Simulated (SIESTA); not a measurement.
Crystal: LiTaO3.

```xyz
10
Lattice="2.5770 1.4878 4.5943 -2.5770 1.4878 4.5943 0.0000 -2.9757 4.5943" Properties=species:S:1:pos:R:3 pbc="T T T"
Ta    0.0000    0.0000    6.8791
Ta    0.0000    0.0000   13.7706
O    -1.6422    0.2208    5.9294
O     1.0123    1.3118    5.9294
O     0.6299   -1.5326    5.9294
O     1.5647   -0.1760    8.2266
O    -0.6299    1.4430    8.2266
O    -0.9348   -1.2670    8.2266
Li    0.0000    0.0000    3.0212
Li    0.0000    0.0000    9.9127
```

Program: SIESTA 5.4.2. Alike in all runs: task band structure; no spin polarisation; cell as given; k mesh 6 × 6 × 6; smearing fermi-dirac 0.05 eV; grid cutoff 800 Ry; energy shift 0.003 Ry.

Order these runs on this cell by their pressure, lowest first.
A. level LDA; potentials or basis PseudoDojo 0.4 standard (LDA files), DZP (energy shift 0.003 Ry; two zetas on semicore shells)
B. level PBEsol; potentials or basis PseudoDojo 0.4 standard (PBEsol files), DZP (energy shift 0.003 Ry; two zetas on semicore shells)
C. level PBE; potentials or basis PseudoDojo 0.4 standard (PBE files), DZP (energy shift 0.003 Ry; two zetas on semicore shells)

A (-2.8 GPa), B (3.3 GPa), C (9.3 GPa).

Caveats: short orbitals over semicore shells can move pressures by several GPa; the basis of atomic orbitals isn't converged, which shifts pressures, moduli and gaps.

Wall-clock times with 10 atoms in the input: PBE band structure, 3.2 min; LDA band structure, 3.3 min; PBEsol band structure, 3.4 min. They ran on one thread of Arm Neoverse V1. Launch command of the longest: `siesta < LiTaO3.fdf > LiTaO3.out 2>&1`. This isn't a like-for-like benchmark. The hosts were shared with other jobs, which can slow a run.
